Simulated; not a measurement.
**SnSb: from a first cell to all-electron results**

Aim: relax SnSb, then solve it with and without frozen cores. The runs shown use PAW and LAPW. Its runs: cell and atoms relaxed (PAW); the reference run (LAPW and PAW).

Method: DFT PBE, with the methods named in each step.

## Step 1: Starting point

It takes space group Fm-3m (No. 225, cubic). The conventional cell has a = 6.130 Å, b = 6.130 Å, c = 6.130 Å, α = 90.00°, β = 90.00°, γ = 90.00°. Sn (site symmetry m-3m) has 6 Sb at 3.06 Å as nearest neighbours. Sb (site symmetry m-3m) is surrounded by 6 Sn at 3.06 Å.

As a file:

```cif
data_structure
_symmetry_space_group_name_H-M 'P 1'
_symmetry_Int_Tables_number 1
_cell_length_a 4.3346
_cell_length_b 4.3346
_cell_length_c 4.3346
_cell_angle_alpha 60.000
_cell_angle_beta 60.000
_cell_angle_gamma 60.000
_cell_volume 57.59
loop_
_atom_site_label
_atom_site_type_symbol
_atom_site_fract_x
_atom_site_fract_y
_atom_site_fract_z
_atom_site_occupancy
Sn1 Sn 0.00000 0.00000 0.00000 1
Sb1 Sb 0.50000 0.50000 0.50000 1
```

Atoms are numbered in the order of the input: Sn1, Sb2.

## Step 2: Cell and atoms relaxed, PAW

File input.yaml:

```yaml
crystal:
  lattice:
    - [0.0, 3.065, 3.065]
    - [3.065, 0.0, 3.065]
    - [3.065, 3.065, 0.0]
  atoms:
    - { symbol: Sn, position: [0.0, 0.0, 0.0] }
    - { symbol: Sb, position: [0.5, 0.5, 0.5] }
kpoints:
  mp_grid: { grid: [12, 12, 12] }
scf:
  occupations: { method: fermi_dirac, width: 0.05 }
hamiltonian:
  xc: pbe
  pseudopotentials: { kind: paw }
output:
  forces: true
  stress: true
relax:
  f_tol: 0.005
  max_steps: 50
  cell: {}
```

Started as:

```console
dft run input.yaml --threads 1 --pin off --max-ram 2048MiB --backend cpu --events-out ev --progress --plain --runs-dir out
```

The log of the run, cut to the lines that bear on the results:

```text
[...]
Pseudopotentials: kind: paw
Pseudopotential: Sn, paw, valence charge 14, recommended cutoff 420 eV (normal)
Pseudopotential: Sb, paw, valence charge 15, recommended cutoff 420 eV (normal)
Functional definition: PBE
[...]
Crystal: 2 atoms, lattice volume = 57.587 Å³
Basis set: ecut = 420 eV, 1139 PW (Γ), exchange–correlation on 60×60×60 points (8 copies of the dense FFT grid, shifted against one another)
Bands: 19, of which v1, the nominal top of the filled ones, is band 15 counted from 1 (14 counted from 0)
Symmetry: 48 space group operations
Space group: Fm-3m (ITA 225), of the structure as read, at distance tolerance 3.9e-5 Å
k-points: 72 of 1728
[...]
SCF iter   1: F=—  HF=-12508.689892 eV  |F-HF|=—  |Δ(HF+E_count)|=         —  Δρ=9.53e-4  dr2=5.63e-4  ethr=1.77e-3  ⟨swp⟩=6.4  Hψ=7183  notcnv=0
[...]
relax step   1: F+E_penalty+E_count = -12508.68860688 eV  Δ(F+E_penalty+E_count) = +0.000e0 eV  max|allowed force component| = 3.859e-29 eV/Å  Δτ_max = 0.0000 Å  P = +1.571 GPa  Ω = 57.587 Å³  (6 SCF iters, dr2 threshold 1.00e-7 eV, accepted)
[...]
relax step   3: F+E_penalty+E_count = -12508.69623236 eV  Δ(F+E_penalty+E_count) = -2.390e-3 eV  max|allowed force component| = 6.258e-29 eV/Å  Δτ_max = 0.0000 Å  P = -0.045 GPa  Ω = 59.318 Å³  energy of the carried Pulay correction = -3.672e-4 eV  (4 SCF iters, dr2 threshold 2.00e-7 eV, accepted)
[...]
relax step   4: F+E_penalty+E_count = -12508.69658832 eV  Δ(F+E_penalty+E_count) = -3.560e-4 eV  max|allowed force component| = 5.522e-29 eV/Å  Δτ_max = 0.0000 Å  P = -0.047 GPa  Ω = 59.318 Å³  stress off target by 4.68e-2 GPa  SCF on the basis re-selected at this cell (its energy is not [...]
SCF converged after 6 iterations
Free energy (F): -12508.696588 eV
[...]
E sigma→0 (E₀):  -12508.691854 eV
Entropy (-TS):   -0.009469 eV (-4.735 meV/atom)
Fermi energy:    9.661058 eV
[...]
--- Forces (eV/Å), atoms counted from 1 ---
  atom   1  Sn    -0.00000000     0.00000000     0.00000000
  atom   2  Sb     0.00000000    -0.00000000    -0.00000000
[...]
--- Stress (GPa, compression-positive) ---
       -0.046810      -0.000000      -0.000000
       -0.000000      -0.046810      -0.000000
       -0.000000      -0.000000      -0.046810
  P = ⅓ Tr σ = -0.0468 GPa (-0.468 kbar)
--- Relaxed structure (3 steps of the walk, 3 accepted, 1 SCFs on fresh bases) ---
  F+E_penalty+E_count = -12508.69658832 eV   max|allowed force component| = 5.522e-29 eV/Å   (the final SCF, on the basis selected at the relaxed cell)
  cell:  # Å, volume = 59.3183 Å³
    - [3.1846075205597433e-35, 3.0954191733512233, 3.0954191733512233]
    - [3.0954191733512233, -1.9198941989687762e-35, 3.0954191733512233]
    - [3.0954191733512233, 3.0954191733512233, -1.5295245785319698e-34]
  atoms:
    - { symbol: Sn, position: [1.0145430307982886e-35, -1.2763605871305657e-35, -9.490886417142668e-36] }
    - { symbol: Sb, position: [0.49999999999999994, 0.49999999999999994, 0.49999999999999994] }
```

It took 15 s on 1 thread of Arm Neoverse V1, shared host; peak memory 0.38 GiB.

The steps of the relaxation:

```
step  energy from step 1 (eV/cell)  largest force component (eV/Å)  pressure (GPa)  volume (Å³)
   1                        0.0000                          0.0000            1.57        57.59
   2                       -0.0052                          0.0000           -0.76        60.19
   3                       -0.0076                          0.0000           -0.04        59.32
   4                       -0.0080                          0.0000           -0.05        59.32
```

Step 1 is the start. Step 4 repeats the geometry before on a plane-wave basis chosen anew for that cell, so the energy can jump there without any move; the table keeps such jumps.

| input's cell | before | after | change |
| --- | --- | --- | --- |
| a (Å) | 4.335 | 4.378 | +1.0 % |
| b (Å) | 4.335 | 4.378 | +1.0 % |
| c (Å) | 4.335 | 4.378 | +1.0 % |
| volume (Å³/atom) | 28.79 | 29.66 | +3.0 % |

## Step 3: The relaxed cell, LAPW

File input.yaml:

```yaml
crystal:
  lattice:
    - [0.0, 3.0954191734, 3.0954191734]
    - [3.0954191734, 0.0, 3.0954191734]
    - [3.0954191734, 3.0954191734, 0.0]
  atoms:
    - { symbol: Sn, position: [0.0, 0.0, 0.0] }
    - { symbol: Sb, position: [0.5, 0.5, 0.5] }
kpoints:
  mp_grid: { grid: [12, 12, 12] }
  band_path:
    path:
      - [0.0, 0.0, 0.0]
      - [0.5, 0.0, 0.5]
      - [0.625, 0.25, 0.625]
      - [0.375, 0.375, 0.75]
      - [0.0, 0.0, 0.0]
      - [0.5, 0.5, 0.5]
      - [0.5, 0.25, 0.75]
      - [0.5, 0.0, 0.5]
    npoints: 14
scf:
  occupations: { method: fermi_dirac, width: 0.05 }
hamiltonian:
  xc: pbe
  pseudopotentials: { kind: all_electron, lapw: { basis_error: 0.0005 } }
output:
  forces: true
  stress: true
  eigenvalues: true
  populations: true
```

Started as:

```console
dft run input.yaml --threads 1 --pin off --max-ram 2048MiB --backend cpu --events-out ev --progress --plain --runs-dir out
```

The log of the run:

```text
Sn: projections on atomic orbitals take those of the free atom 1s2 2s2 2p6 3s2 3p6 3d10 4s2 4p6 4d10 5s2 5p2, of charge +0.00 (hamiltonian.pseudopotentials.projection_atoms)
Sb: projections on atomic orbitals take those of the free atom 1s2 2s2 2p6 3s2 3p6 3d10 4s2 4p6 4d10 5s2 5p3, of charge +0.00 (hamiltonian.pseudopotentials.projection_atoms)
LAPW: plane waves up to 7.483 Å⁻¹, error target 5.0e-4 eV per atom; small_component_spin mean_spin; Sn in spheres of 1.554 Å, 22 of its electrons in bands, Dirac shells []; Sb in spheres of 1.542 Å, 23 of its electrons in bands, Dirac shells []
Engine: dft
Pseudopotentials: kind: all_electron
Pseudopotential: Sn, LAPW, valence charge 22, Koelling and Harmon's equation, gaussian nucleus
Pseudopotential: Sb, LAPW, valence charge 23, Koelling and Harmon's equation, gaussian nucleus
[... 1 set-up line as earlier in the session ...]
  parameter kappa = 0.804
  parameter beta = 0.06672455060314922
  exchange = pbe_x(kappa = kappa, mu = beta*pi^2/3)
  correlation = pbe_c(beta = beta)
Crystal: 2 atoms, lattice volume = 59.318 Å³
Basis set: ecut = 213.3340888394792 eV, 411 PW (Γ), exchange–correlation at level 2
Bands: 27, of which v1, the nominal top of the filled ones, is band 23 counted from 1 (22 counted from 0)
[... 2 set-up lines as earlier in the session ...]
k-points: 72 of 1728
Non-local potential: Sn, projectors of the file, none
Non-local potential: Sb, projectors of the file, none
Initial density: superposition of atomic densities (chi_scale 0.1, normalization cell, long waves kept (reshape's long-wave potential 0.00 eV rms))
Initial wavefunctions: plane waves of lowest kinetic energy (no species holds an atomic orbital)
Functional: x = pbe(κ = 0.804, μ = 0.2195149727645171), c = pbe(β = 0.06672455060314922)
iter 1 solved again at ethr=1.79e-4 eV; its pass at ethr=1.00e-1 eV (dr2=8.07e-2 eV) is discarded
SCF iter   1: F=—  HF=-344457.635581 eV  |F-HF|=—  |Δ(HF+E_count)|=         —  Δρ=1.03e-2  dr2=8.12e-2  ethr=1.79e-4  ⟨swp⟩=3.0  Hψ=12866  notcnv=0
preconditioner: auto → Kerker (q_TF=auto, 2.606 Å⁻¹)  [metal: Δε(μ)=0.032 eV  Ē_g=17.266 eV  σ=0.050 eV  W_gap=0.16  n_scr=14 (ndim 8)  ℏωp=21.0 eV  f_vac=0.008  D(μ)=0.93/eV (n_scr^D=0)]
SCF iter   2: F=—  HF=-344457.618563 eV  |F-HF|=—  |Δ(HF+E_count)|=   1.70e-2  Δρ=6.79e-3  dr2=3.58e-2  ethr=1.79e-4  ⟨swp⟩=2.0  Hψ=6018  notcnv=0
SCF iter   3: F=—  HF=-344457.620826 eV  |F-HF|=—  |Δ(HF+E_count)|=   2.26e-3  Δρ=3.53e-3  dr2=1.16e-2  ethr=7.97e-5  ⟨swp⟩=2.0  Hψ=5888  notcnv=0
SCF iter   4: F=—  HF=-344457.622044 eV  |F-HF|=—  |Δ(HF+E_count)|=   1.22e-3  Δρ=1.33e-3  dr2=2.02e-3  ethr=2.57e-5  ⟨swp⟩=2.0  Hψ=5907  notcnv=0
SCF iter   5: F=—  HF=-344457.622313 eV  |F-HF|=—  |Δ(HF+E_count)|=   2.69e-4  Δρ=4.59e-4  dr2=2.22e-4  ethr=4.49e-6  ⟨swp⟩=2.0  Hψ=5907  notcnv=0
SCF iter   6: F=—  HF=-344457.622322 eV  |F-HF|=—  |Δ(HF+E_count)|=   9.24e-6  Δρ=2.77e-4  dr2=5.99e-5  ethr=4.92e-7  ⟨swp⟩=2.2  Hψ=5885  notcnv=0
SCF iter   7: F=—  HF=-344457.622361 eV  |F-HF|=—  |Δ(HF+E_count)|=   3.93e-5  Δρ=9.38e-5  dr2=7.60e-6  ethr=1.33e-7  ⟨swp⟩=3.0  Hψ=6168  notcnv=0
iter 8 solved again at ethr=1.57e-9 eV; its pass at ethr=1.69e-8 eV (dr2=7.05e-7 eV) is discarded
SCF iter   8: F=—  HF=-344457.622367 eV  |F-HF|=—  |Δ(HF+E_count)|=   6.40e-6  Δρ=2.37e-5  dr2=7.05e-7  ethr=1.57e-9  ⟨swp⟩=2.0  Hψ=10224  notcnv=0
SCF iter   9: F=-344457.622367 eV  HF=-344457.622367 eV  |F-HF|=5.06e-9  |Δ(HF+E_count)|=   1.16e-7  Δρ=8.23e-6  dr2=6.91e-8  ethr=1.57e-9  ⟨swp⟩=2.4  Hψ=5902  notcnv=0
SCF 1 converged in 9 iterations: F = -344457.622367 eV  dr2 = 6.91e-8
NSCF: frozen V_eff on 99 k-points
SCF converged after 9 iterations
Free energy (F): -344457.622367 eV
Harris-Foulkes:  -344457.622367 eV  (|F-HF|=5.06e-9)
Internal energy: -344457.612905 eV  (E = F + TS)
E sigma→0 (E₀):  -344457.617636 eV
Entropy (-TS):   -0.009462 eV (-4.731 meV/atom)
Fermi energy:    12.350974 eV
--- Per-component energies (eV) ---
  E_band       = -1629.437808
  E_kinetic    = 362654.084229
  E_xc         = -9141.196276
  E_electrostatic = -697970.500858  (all electrons and nuclei)
  E_smearing   = -0.009462  (= −TS)
  E_closure    = 0.000000  (closes the sum)
  E_atoms      = -344449.674827  (free atoms, spherical and without spin; not in F)
  Σ components = -344457.622367   (vs F -344457.622367, Δ=0.00e0)
  Basis errors (estimates in eV, not in F): energy 1.7e-4 per atom: plane waves 1.6e-4 (8.7e-5 summed), levels above the bands 1.2e-49, relativity 7.2e-9, radial functions 8.1e-6, core shells 1.4e-9; eigenvalues (radial functions only) 6.1e-7; not estimated: angular momenta, meshes, grids; target (lapw.basis_error) 5.0e-4; muffin-tin radii Sn 1.554 Å, Sb 1.542 Å
--- Forces (eV/Å), atoms counted from 1 ---
  atom   1  Sn     0.00000000     0.00000000    -0.00000000
  atom   2  Sb     0.00000000     0.00000000    -0.00000000
  max |Σ_I F_I| component: 5.51e-31 eV/Å
--- Stress (GPa, compression-positive) ---
       -0.041967       0.000000       0.000000
        0.000000      -0.041967      -0.000000
        0.000000      -0.000000      -0.041967
  P = ⅓ Tr σ = -0.0420 GPa (-0.420 kbar)
--- Band table (eV; the first three rows and the last of 72) ---
  k-point 0: bands = ["-131.6495", "-117.1062", "-84.6175", "-84.6175", "-84.6175", "-72.8899", "-72.8899", "-72.8899", "-16.4310", "-16.4310", "-16.4210", "-16.4210", "-16.4210", "-9.1131", "-9.1131", "-9.1050", "-9.1050", "-9.1050", "0.8231", "9.7236", "11.5735", "11.5735", "11.5735", "16.8018", "16.8018", "16.8018", "17.7702"]
  k-point 1: bands = ["-131.6495", "-117.1062", "-84.6175", "-84.6175", "-84.6175", "-72.8899", "-72.8899", "-72.8899", "-16.4309", "-16.4309", "-16.4209", "-16.4208", "-16.4208", "-9.1138", "-9.1138", "-9.1049", "-9.1046", "-9.1046", "0.8990", "9.1594", "11.5841", "11.5841", "11.9778", "16.4081", "16.4081", "16.5009", "17.6519"]
  k-point 2: bands = ["-131.6495", "-117.1062", "-84.6175", "-84.6175", "-84.6175", "-72.8899", "-72.8899", "-72.8899", "-16.4305", "-16.4305", "-16.4206", "-16.4203", "-16.4203", "-9.1157", "-9.1157", "-9.1047", "-9.1033", "-9.1033", "1.1251", "8.0948", "11.6239", "11.6239", "12.5604", "15.6150", "15.6150", "15.8667", "17.7083"]
  k-point 71: bands = ["-131.6495", "-117.1062", "-84.6175", "-84.6175", "-84.6175", "-72.8899", "-72.8899", "-72.8899", "-16.4313", "-16.4284", "-16.4191", "-16.4191", "-16.4159", "-9.1300", "-9.1168", "-9.1014", "-9.1014", "-9.0922", "3.6121", "5.4306", "8.2342", "8.2342", "13.2581", "14.0403", "18.0125", "18.0125", "19.9504"]
--- Löwdin populations: 2 sites ---
  site symbol       q [e]
     0     Sn     49.9667
     1     Sb     50.9825
  spilling = 0.000503 (of n_electrons = 101.000000)
```

Wall time 39 s (1 thread of Arm Neoverse V1, shared host); peak memory 0.46 GiB.

Result: pressure -0.04 GPa; no gap.

At the corners of the path (eV, zero at the Fermi level):

```
point  band 20  band 21  band 22  band 23  band 24  band 25  band 26
    Γ    -2.63    -0.78    -0.78    -0.78     4.45     4.45     4.45
    X    -5.58    -4.97    -2.80    -2.80     2.61     6.60     6.60
    U    -6.94    -4.52    -2.23    -1.66     4.38     4.39     5.14
    K    -6.94    -4.52    -2.23    -1.66     4.38     4.39     5.14
    Γ    -2.63    -0.78    -0.78    -0.78     4.45     4.45     4.45
    L    -7.94    -0.18    -0.18     0.90     0.90     1.20     1.50
    W    -6.92    -4.12    -4.12     0.91     1.69     5.66     5.66
    X    -5.58    -4.97    -2.80    -2.80     2.61     6.60     6.60
```

## Step 4: The relaxed cell, PAW

File input.yaml:

```yaml
crystal:
  lattice:
    - [0.0, 3.0954191734, 3.0954191734]
    - [3.0954191734, 0.0, 3.0954191734]
    - [3.0954191734, 3.0954191734, 0.0]
  atoms:
    - { symbol: Sn, position: [0.0, 0.0, 0.0] }
    - { symbol: Sb, position: [0.5, 0.5, 0.5] }
kpoints:
  mp_grid: { grid: [12, 12, 12] }
scf:
  occupations: { method: fermi_dirac, width: 0.05 }
hamiltonian:
  xc: pbe
  pseudopotentials: { kind: paw }
output:
  forces: true
  stress: true
  eigenvalues: true
  populations: true
```

Started as:

```console
dft run input.yaml --threads 1 --pin off --max-ram 2048MiB --backend cpu --events-out ev --progress --plain --runs-dir out
```

The log of the run, cut to the lines that bear on the results:

```text
[...]
[... 4 set-up lines as earlier in the session ...]
[...]
Crystal: 2 atoms, lattice volume = 59.318 Å³
Basis set: ecut = 420 eV, 1211 PW (Γ), exchange–correlation on 60×60×60 points (8 copies of the dense FFT grid, shifted against one another)
Bands: 19, of which v1, the nominal top of the filled ones, is band 15 counted from 1 (14 counted from 0)
[... 2 set-up lines as earlier in the session ...]
k-points: 72 of 1728
[...]
SCF iter   1: F=—  HF=-12508.697852 eV  |F-HF|=—  |Δ(HF+E_count)|=         —  Δρ=9.54e-4  dr2=5.17e-4  ethr=1.77e-3  ⟨swp⟩=6.5  Hψ=7206  notcnv=0
[...]
SCF converged after 6 iterations
Free energy (F): -12508.696588 eV
[...]
E sigma→0 (E₀):  -12508.691854 eV
Entropy (-TS):   -0.009468 eV (-4.734 meV/atom)
Fermi energy:    9.661109 eV
[...]
--- Forces (eV/Å), atoms counted from 1 ---
  atom   1  Sn    -0.00000000     0.00000000    -0.00000000
  atom   2  Sb     0.00000000    -0.00000000    -0.00000000
[...]
--- Stress (GPa, compression-positive) ---
       -0.047126       0.000000       0.000000
        0.000000      -0.047126       0.000000
        0.000000      -0.000000      -0.047126
  P = ⅓ Tr σ = -0.0471 GPa (-0.471 kbar)
--- Band table (eV; the first three rows and the last of 72) ---
  k-point 0: bands = ["-19.1169", "-19.1169", "-19.1069", "-19.1069", "-19.1069", "-11.7999", "-11.7999", "-11.7917", "-11.7917", "-11.7917", "-1.8675", "7.0321", "8.8838", "8.8838", "8.8838", "14.1131", "14.1131", "14.1131", "15.0791"]
[...]
--- Löwdin populations: 2 sites ---
  site symbol       q [e]
     0     Sn     13.9595
     1     Sb     14.9831
  spilling = 0.001978 (of n_electrons = 29.000000)
```

Wall time 5.5 s (1 thread of Arm Neoverse V1, shared host); peak memory 0.37 GiB.

This run gives: pressure -0.05 GPa; no gap.

## Step 5: All runs together

| run | pressure (GPa) | SCF cycles, all passes |
| --- | --- | --- |
| Relaxed cell, LAPW | -0.04 | 9 |
| Relaxed cell, PAW | -0.05 | 6 |

## Step 6: Summary of results

| quantity | value |
| --- | --- |
| volume, relaxed (PAW) | 29.659 Å³/atom, Fm-3m |
| gap (LAPW) | none |

**Reading.** Relaxing changes the volume by +3.0 %, to 29.66 Å³/atom. With 45 electrons in the bands of a cell, and no spin, a band must be partly filled: it is a metal at this level. In pressure, PAW differs from LAPW by less than 0.01 GPa. Spin-orbit coupling is left out, though the cell holds Sb; in elements this heavy it can shift bands and gaps by tenths of an eV.
